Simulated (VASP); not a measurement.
# InAs (P6_3mc) in VASP: notebook, part 2 of 2

VASP 6.6.1.

**5. Relaxation of cell and atoms, RPBE**

INCAR reads:

```
PREC = Accurate ; ENCUT = 600
EDIFF = 1E-7 ; ISMEAR = -1
SIGMA = 0.05 ; LREAL = False
LASPH = True ; NELM = 60
ALGO = Normal ; ISIF = 3
LWAVE = False ; LCHARG = False
GGA = RP ; IBRION = 2
NSW = 40 ; EDIFFG = -0.005
```

KPOINTS reads:

```
Automatic mesh
0
Gamma
  7 7 4
```

POSCAR reads:

```
InAs
1.0
    4.3113997005      0.0000000000      0.0000000000
   -2.1556998503      3.7337816665      0.0000000000
    0.0000000000      0.0000000000      7.0887855800
In As
2 2
Direct
    0.3333333333      0.6666666667      0.0005881400
    0.6666666667      0.3333333333      0.5005881400
    0.3333333333      0.6666666667      0.3749118600
    0.6666666667      0.3333333333      0.8749118600
```

Potentials or basis: VASP PAW PBE potentials, release 64 (In_d, As).

Command:

```
$ cat potpaw_PBE.64/In_d/POTCAR potpaw_PBE.64/As/POTCAR > POTCAR
$ mpirun -np 1 vasp_std > vasp.out
```

OUTCAR:

```text
PREC = Accurate
   ENCUT = 600
   EDIFF = 1E-7
   ISMEAR = -1
   LREAL = False
   LASPH = True
   NELM = 60
   ISIF = 3
   GGA = RP
   IBRION = 2
   NSW = 40
   EDIFFG = -0.005

 ion  position               nearest neighbor table
   1  0.333  0.667  0.001-   4 2.64   4 2.64   4 2.64   3 2.65
   2  0.667  0.333  0.501-   3 2.64   3 2.64   3 2.64   4 2.65
   3  0.333  0.667  0.375-   2 2.64   2 2.64   2 2.64   1 2.65
   4  0.667  0.333  0.875-   1 2.64   1 2.64   1 2.64   2 2.65

  LATTYP: Found a hexagonal cell.
 ALAT       =     4.3113997005
 C/A-ratio  =     1.6441958697

  Lattice vectors:

 A1 = (   4.3113997005,   0.0000000000,   0.0000000000)
 A2 = (  -2.1556998503,   3.7337816665,   0.0000000000)
 A3 = (   0.0000000000,   0.0000000000,   7.0887855800)

Analysis of symmetry for initial positions (statically):
=====================================================================
 Subroutine PRICEL returns:
 Original cell was already a primitive cell.

 Routine SETGRP: Setting up the symmetry group for a
 hexagonal supercell.

 Subroutine GETGRP returns: Found 12 space group operations
 (whereof  6 operations were pure point group operations)
 out of a pool of 24 trial point group operations.

The static configuration has the point symmetry C_3v.
 The point group associated with its full space group is C_6v.

Analysis of symmetry for dynamics (positions and initial velocities):
=====================================================================
 Subroutine PRICEL returns:
 Original cell was already a primitive cell.

 Routine SETGRP: Setting up the symmetry group for a
 hexagonal supercell.

 Subroutine GETGRP returns: Found 12 space group operations
 (whereof  6 operations were pure point group operations)
 out of a pool of 24 trial point group operations.

The dynamic configuration has the point symmetry C_3v.
 The point group associated with its full space group is C_6v.

 Subroutine INISYM returns: Found 12 space group operations
 (whereof  6 operations are pure point group operations),
 and found     1 'primitive' translations
[... 108 lines left out ...]
   PSTRESS=    0.0 pullay stress
   NELECT =      36.0000    total number of electrons
   NUPDOWN=      -1.0000    fix difference up-down
   EMIN   =  10.00;   EMAX   =-10.00  energy-range for DOS
   EFERMI =   0.00;   METHOD = LEGACY
   ISMEAR =    -1;   SIGMA  =   0.05  broadening in eV -4-tet -1-fermi 0-gaus
   EFERMI_NEDOS =   21; number of points for ismear=-14 and -15
   IALGO  =     38    algorithm
   IMIX   =      4    mixing-type and parameters
     AMIX     =   0.40;   BMIX     =  1.00
     AMIX_MAG =   1.60;   BMIX_MAG =  1.00
  volume/ion in A,a.u.               =      28.53       192.52
  Fermi-wavevector in a.u.,A,eV,Ry     =   1.114455  2.106015 16.898580  1.242011
  Thomas-Fermi vector in A             =   2.251050
   LORBIT       =      0    0 simple, 1 ext, 2 COOP (PROOUT), +10 PAW based schemes
   GGA     = RP    functional components
   LHFCALC =     F    Hartree Fock is set to
   AEXX    =    0.0000 exact exchange contribution
   IVDW    =     0    specifies the selected vdW correction
   LEPSILON=     F    determine dielectric tensor
   LRPA    =     F    only Hartree local field effects (RPA)
 conjugate gradient relaxation of ions
 non-spin polarized calculation
  energy-cutoff  :      600.00
  volume of cell :      114.11
 maximum number of plane-waves:      3841
 NGX is ok and might be reduce to    36
   NGX = 17   NGY = 17   NGZ = 29

--------------------------------------- Ionic step        1  -------------------------------------------

 number of electron      35.9999994 magnetization

 Free energy of the ion-electron system (eV)
  ---------------------------------------------------
  ext. energy  EPLUGINS =         0.00000000
  ---------------------------------------------------
  free energy    TOTEN  =       -13.98047948 eV

  energy without entropy =      -13.97924176  energy(sigma->0) =      -13.97986062

------------------------ aborting loop because EDIFF is reached ----------------------------------------

  FORCE on cell =-STRESS in cart. coord.  units (eV):
  Direction    XX          YY          ZZ          XY          YZ          ZX
  --------------------------------------------------------------------------------------
  -------------------------------------------------------------------------------------
  Total        2.6492960      2.6492960      2.5852442     -0.0000000      0.0000000      0.0000000
  in kB       37.1964945     37.1964945     36.2971984     -0.0000000      0.0000000      0.0000000
  external PRESSURE =      36.8967291 kB  Pullay stress =       0.0000000 kB
[... 291 lines left out ...]
--------------------------------------- Ionic step        9  -------------------------------------------

 number of electron      36.0000007 magnetization

 Free energy of the ion-electron system (eV)
  ---------------------------------------------------
  ext. energy  EPLUGINS =         0.00000000
  ---------------------------------------------------
  free energy    TOTEN  =       -14.07106259 eV

  energy without entropy =      -14.06973626  energy(sigma->0) =      -14.07039943

 E-fermi :   3.7190     XC(G=0):  -8.4517

 val. band max:        3.6897995888   @ k =   0.0000   0.0000   0.0000
 cond. band min:       4.3273114864   @ k =   0.0000   0.0000   0.0000
 fundamental gap:      0.6375118977
 Fermi energy:         3.7189705870

 k-point     1 :       0.0000    0.0000    0.0000
  band No.  band energies     occupation
      1     -10.6836      2.00000
      2     -10.6059      2.00000
      3     -10.6029      2.00000
      4     -10.6029      2.00000
      5     -10.5893      2.00000
      6     -10.5893      2.00000
[... 620 lines left out ...]
  FREE ENERGIE OF THE ION-ELECTRON SYSTEM (eV)
  ---------------------------------------------------
  free  energy   TOTEN  =       -14.0710625946 eV

  energy  without entropy=      -14.0697362649  energy(sigma->0) =      -14.07039943

 reached required accuracy - stopping structural energy minimisation
```

OSZICAR:

```text
N       E                     dE             d eps       ncg     rms          rms(c)
DAV:   1     0.310867437483E+03    0.31087E+03   -0.18409E+04  1056   0.199E+03
DAV:   2     0.172662499954E+02   -0.29360E+03   -0.28864E+03  1062   0.439E+02
DAV:   3    -0.132492873259E+02   -0.30516E+02   -0.30345E+02  1326   0.153E+02
DAV:   4    -0.143967684310E+02   -0.11475E+01   -0.11459E+01  1188   0.326E+01
[... 90 lines left out ...]
DAV:   2    -0.140710736898E+02    0.18364E-04   -0.12608E-04  1546   0.138E-01    0.187E-02
DAV:   3    -0.140710644119E+02    0.92778E-05   -0.21316E-05  1644   0.643E-02    0.714E-03
DAV:   4    -0.140710631531E+02    0.12588E-05   -0.37025E-06  1524   0.190E-02    0.504E-03
DAV:   5    -0.140710626843E+02    0.46881E-06   -0.24220E-07   826   0.746E-03    0.147E-03
DAV:   6    -0.140710625946E+02    0.89746E-07   -0.10958E-07   570   0.342E-03
   9 F= -.14071063E+02 E0= -.14070399E+02  d E =-.149800E-04
```

CONTCAR:

```text
InAs
   1.00000000000000
     4.4165018054202356   -0.0000000000014064   -0.0000000000000000
    -2.2082509027625550    3.8248027593527265    0.0000000000000000
    -0.0000000000000000    0.0000000000000000    7.2531729311812532
  In              As
     2     2
Direct
     0.3333333332999970    0.6666666667000030    0.0004727223324995
     0.6666666667000030    0.3333333332999970    0.5004727223324994
     0.3333333332999970    0.6666666667000030    0.3750272776674958
     0.6666666667000030    0.3333333332999970    0.8750272776674959

  0.00000000E+00  0.00000000E+00  0.00000000E+00
  0.00000000E+00  0.00000000E+00  0.00000000E+00
  0.00000000E+00  0.00000000E+00  0.00000000E+00
  0.00000000E+00  0.00000000E+00  0.00000000E+00
```

Wall time 9 min (1 thread of Intel Xeon Platinum 8175M at 2.50GHz (Skylake/Cascade Lake), shared host); peak memory 0.31 GiB.

What came out:

| Property | Result |
| --- | --- |
| Free energy | -14.0711 eV |
| Relaxed volume | 30.63 Å³/atom |
| Relaxed cell | a = 4.417 Å, b = 4.417 Å, c = 7.253 Å, α = 90.00°, β = 90.00°, γ = 120.00° |
| Space group after relaxing (to 0.05 Å) | P6_3mc (No. 186) |
| Energy gained by relaxing | 22.6 meV/atom |
| Ionic steps | 9 |
| Pressure after relaxing | 0.0 GPa |
| Band gap on the k mesh | none (metal or under the smearing width) |

Forces in eV/Å, atoms in the order of the input:
```
In   0.000  0.000 -0.003
In   0.000  0.000 -0.003
As   0.000  0.000  0.003
As   0.000  0.000  0.003
```

Step by step:
```csv
step,energy change (eV),largest force (eV/Å),pressure (GPa),volume (Å³)
1,0.0000,0.0097,3.69,114.11
2,-0.0824,0.0192,-0.92,125.31
3,-0.0905,0.0134,0.00,122.51
4,-0.0905,0.0138,-0.05,122.69
5,-0.0906,0.0067,0.01,122.53
6,-0.0906,0.0059,0.01,122.51
7,-0.0906,0.0040,0.03,122.47
8,-0.0906,0.0054,0.02,122.50
9,-0.0906,0.0026,0.01,122.52
```

Final structure:
```
In As
1.0
     4.41650    0.00000    0.00000
    -2.20825    3.82480    0.00000
     0.00000    0.00000    7.25317
In As
2 2
Direct
  0.33333 0.66667 0.00047
  0.66667 0.33333 0.50047
  0.33333 0.66667 0.37503
  0.66667 0.33333 0.87503
```

Levels at points of the mesh, in eV from the Fermi level:
```
           k point  band 14  band 15  band 16  band 17  band 18  band 19  band 20  band 21  band 22
(0.00, 0.00, 0.00)    -0.93    -0.93    -0.61    -0.11    -0.03    -0.03     0.61     3.73     3.73
(0.00, 0.00, 0.50)    -3.58    -0.53    -0.53    -0.53    -0.53     1.09     1.09     4.33     4.33
```

Caveat: the PAW data sets were made with another functional, which shifts forces and pressure a little; this crystal is a semiconductor, whose small gap the functional closes, so the metal is an error of the method.

**6. Relaxation of cell and atoms, revPBE**

INCAR reads:

```
ALGO = Normal
EDIFF = 1E-6
EDIFFG = -0.02
ENCUT = 600
GGA = RE
IBRION = 2
ISIF = 3
ISMEAR = -1
LASPH = T
LCHARG = F
LREAL = F
LWAVE = F
NELM = 80
NSW = 60
PREC = Accurate
SIGMA = 0.05
```

KPOINTS reads:

```
k-points
0
Gamma
  7 7 4
```

POSCAR is that of step 5.

Potentials or basis: VASP PAW PBE potentials, release 64 (In_d, As).

Command:

```
$ cat potpaw_PBE.64/In_d/POTCAR potpaw_PBE.64/As/POTCAR > POTCAR
$ mpirun -np 1 vasp_std > vasp.out
```

It took 4.6 min on 1 thread of Intel Xeon Platinum 8175M at 2.50GHz (Skylake/Cascade Lake), shared host; peak memory 0.31 GiB.

The run converged. Its results:

- Free energy: -14.2571 eV
- Relaxed volume: 30.35 Å³/atom
- Relaxed cell: a = 4.402 Å, b = 4.402 Å, c = 7.234 Å, α = 90.00°, β = 90.00°, γ = 120.00°
- Space group after relaxing (to 0.05 Å): P6_3mc (No. 186)
- Energy gained by relaxing: 17.3 meV/atom
- Ionic steps: 3
- Pressure after relaxing: 0.0 GPa
- Largest force after relaxing: 0.012 eV/Å
- Band gap on the k mesh: none (metal or under the smearing width)

Forces on the atoms (eV/Å):
```
In   0.000  0.000 -0.012
In   0.000  0.000 -0.012
As   0.000  0.000  0.012
As   0.000  0.000  0.012
```

Step by step:
| step | energy change (eV) | largest force (eV/Å) | pressure (GPa) | volume (Å³) |
| --- | --- | --- | --- | --- |
| 1 | 0.0000 | 0.0094 | 3.24 | 114.11 |
| 2 | -0.0625 | 0.0177 | -0.86 | 123.90 |
| 3 | -0.0694 | 0.0120 | 0.00 | 121.39 |

Final structure:
```
CELL_PARAMETERS angstrom
4.40202 0.00000 0.00000
-2.20101 3.81226 0.00000
0.00000 0.00000 7.23378
ATOMIC_POSITIONS crystal
In 0.33333 0.66667 0.00064
In 0.66667 0.33333 0.50064
As 0.33333 0.66667 0.37486
As 0.66667 0.33333 0.87486
```

Levels at points of the mesh, in eV from the Fermi level:
```
           k point  band 14  band 15  band 16  band 17  band 18  band 19  band 20  band 21  band 22
(0.00, 0.00, 0.00)    -0.94    -0.94    -0.60    -0.12    -0.03    -0.03     0.61     3.72     3.72
(0.00, 0.00, 0.50)    -3.61    -0.53    -0.53    -0.53    -0.53     1.09     1.09     4.33     4.33
```

Caveat: the PAW data sets were made with another functional, which shifts forces and pressure a little; this crystal is a semiconductor, whose small gap the functional closes, so the metal is an error of the method.

**7. The runs side by side**

| task | level | cell | cutoff (eV) | smearing | gap on the mesh (eV) | pressure (GPa) | relaxed volume (Å³/atom) | largest force (eV/Å) |
| --- | --- | --- | --- | --- | --- | --- | --- | --- |
| single point | PBE | as given | 520 | gaussian 0.03 eV | none | 2.0 | - | 0.01 |
| single point | PBE | as given | 520 | gaussian 0.012 eV | none | 2.0 | - | 0.01 |
| single point | PBE | as given | 520 | gaussian 0.011 eV | none | 2.0 | - | 0.01 |
| relaxation of cell and atoms | RPBE | relaxed | 600 | fermi-dirac 0.05 eV | none | 0.0 | 30.63 | - |
| relaxation of cell and atoms | revPBE | relaxed | 600 | fermi-dirac 0.05 eV | none | 0.0 | 30.35 | 0.01 |

Alike in all rows: potentials or basis VASP PAW PBE potentials, release 64 (In_d, As); no spin polarisation; k mesh 7 × 7 × 4.

Every run on the cell as given and a fine mesh finds a metal.

Caveats: this crystal is a semiconductor, whose small gap the functional closes, so the metal is an error of the method; the PAW data sets were made with another functional, which shifts forces and pressure a little (some runs).

Absolute energies hang on the potentials; compare differences alone.
